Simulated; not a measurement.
# Na3MgPCO7: field gradients at two levels of theory

Cell: a Materials Project structure (computed, not necessarily an observed phase), atoms as given.

Space group P2_1 (No. 4); a = 5.3034, b = 6.5848, c = 9.0202 Å, β = 90.29°.

```csv
site,Wyckoff,site symmetry,x,y,z
Na1,2a,1,0.0005,0.5116,0.0046
Na2,2a,1,0.4531,0.8103,0.1671
Na3,2a,1,0.5012,0.5144,0.4890
Mg,2a,1,0.0164,0.2557,0.2941
P,2a,1,0.9778,0.7595,0.3469
C,2a,1,0.4902,0.2594,0.1529
O13,2a,1,0.3204,0.2586,0.0478
O14,2a,1,0.7306,0.2503,0.1183
O15,2a,1,0.0736,0.9454,0.2540
O16,2a,1,0.0430,0.5653,0.2560
O17,2a,1,0.4216,0.2649,0.2902
O18,2a,1,0.6908,0.7769,0.3702
O19,2a,1,0.1197,0.7530,0.4988
```

One atom of each set is listed.

First run. Level of theory: DFT, PBE, plane waves and PAW, scalar-relativistic, 420 eV cutoff, Γ-centred 5×4×3 k-points, Fermi–Dirac smearing 0.02 eV.

```json
{"site": "Na1", "V_zz (10²¹ V/m²)": "-1.13", "η": "0.53"}
{"site": "Na2", "V_zz (10²¹ V/m²)": "2.22", "η": "0.30"}
{"site": "Na3", "V_zz (10²¹ V/m²)": "-1.91", "η": "0.53"}
{"site": "Mg", "V_zz (10²¹ V/m²)": "-1.15", "η": "0.50"}
{"site": "P", "V_zz (10²¹ V/m²)": "-0.94", "η": "0.51"}
{"site": "C", "V_zz (10²¹ V/m²)": "2.38", "η": "0.17"}
{"site": "O13", "V_zz (10²¹ V/m²)": "12.13", "η": "0.88"}
{"site": "O14", "V_zz (10²¹ V/m²)": "12.59", "η": "0.62"}
{"site": "O15", "V_zz (10²¹ V/m²)": "8.90", "η": "0.21"}
{"site": "O16", "V_zz (10²¹ V/m²)": "8.95", "η": "0.21"}
{"site": "O17", "V_zz (10²¹ V/m²)": "12.00", "η": "0.88"}
{"site": "O18", "V_zz (10²¹ V/m²)": "8.44", "η": "0.03"}
{"site": "O19", "V_zz (10²¹ V/m²)": "9.10", "η": "0.17"}
```

Second run. The same atoms and settings, except that the functional is r2SCAN and the cutoff is 500 eV.

**Question.** What does the second run give?

**Answer.** 

| site | V_zz | η | change of V_zz |
| --- | --- | --- | --- |
| Na1 | -1.15 | 0.54 | -0.02 |
| Na2 | 2.30 | 0.29 | +0.08 |
| Na3 | -2.00 | 0.53 | -0.09 |
| Mg | -1.16 | 0.52 | -0.01 |
| P | -0.99 | 0.52 | -0.05 |
| C | 2.87 | 0.16 | +0.49 |
| O13 | 12.61 | 0.88 | +0.48 |
| O14 | 13.02 | 0.62 | +0.43 |
| O15 | 9.05 | 0.19 | +0.15 |
| O16 | 9.05 | 0.20 | +0.10 |
| O17 | 12.53 | 0.88 | +0.53 |
| O18 | 8.60 | 0.02 | +0.16 |
| O19 | 9.22 | 0.15 | +0.12 |

The largest change of V_zz is on O17, from 12.00 to 12.53. In per cent, |V_zz| changes by +1 to +5 on Na, +1 on Mg, +5 on P, +21 on C, +1 to +4 on O (all sites that start above 0.5).

For the first run: The largest force is 0.4 eV/Å, so the atoms aren't at the calculated equilibrium and relaxing them would move these values.
For the second run: At this cell the principal stresses reach 5 GPa in size with r2SCAN, which can matter for small gradients. The largest force is 0.9 eV/Å, so the atoms aren't at the calculated equilibrium and relaxing them would move these values.

Run times: of two timed runs behind this (inputs of 26 atoms), the shorter took 2.9 min of wall time and the longer 4.6 min, on one thread of Arm Neoverse V1. Launch command: `dft run input.yaml --threads 1 --pin off --max-ram 2560MiB --backend cpu --events-out ev --progress --plain --runs-dir out`. The hosts were shared, so the times are rough. The program was a development build.
